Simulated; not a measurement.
**Compressing SiO₂: a fit and a missing row**

SiO₂, R-3, a = 12.513 Å, c = 7.125 Å. This isn't the usual stable structure of the compound. The program: r2SCAN, PAW, 500 eV, Γ-centred 6×6×6 mesh on 18 atoms, Gaussian smearing 0.02 eV; no spin polarisation. Shape and atoms are relaxed at each volume; pressure is positive in compression.

```
V (Å³/atom) P (GPa)
     15.744     0.95
     16.281        ?
     16.818     0.44
     17.355     0.21
     17.891     0.00
     18.428    -0.19
     18.965    -0.35
     19.681    -0.56
```

Task: Take V0 = 17.891 Å³/atom, fit the third-order Birch–Murnaghan form to the other rows, and predict the missing pressure.

Result: With the Eulerian strain f = ½[(V0/V)^(2/3) − 1] and y = P/[3f(1 + 2f)^(5/2)], the form is the line y = B0 + 1.5 B0 (B0′ − 4) f. Rows (f, y): 0.04448, 5.75; 0.02105, 6.29; 0.01024, 6.50; -0.00976, 6.82; -0.01906, 6.75; -0.03080, 7.10. Means f = 0.002692, y = 6.5350; Σ(Δf)² = 0.003890, ΣΔfΔy = -0.06471; the slope is their ratio. y = 6.580 − 16.64 f GPa, so B0 = 6.6 GPa and B0′ = 4 + 2 × (-16.64)/(3 × 6.580) = 2.31. At V = 16.281, f = 0.03244, y = 6.040 and P = 0.69 GPa. The run gave 0.68 GPa, so the fit is 0.01 GPa too high, within twice the rms miss on the fitted rows (0.007 GPa).

Wall time of the runs with 18 atoms in the input, where recorded: r2SCAN fixed-volume relaxation (4 runs), 83 s to 1.7 min each; r2SCAN cell relaxation, 1.8 min. They ran on 4 threads of Intel Xeon 6975P-C (Granite Rapids). Each time covers all that its run computed. The hosts were shared, and the program was a development build.
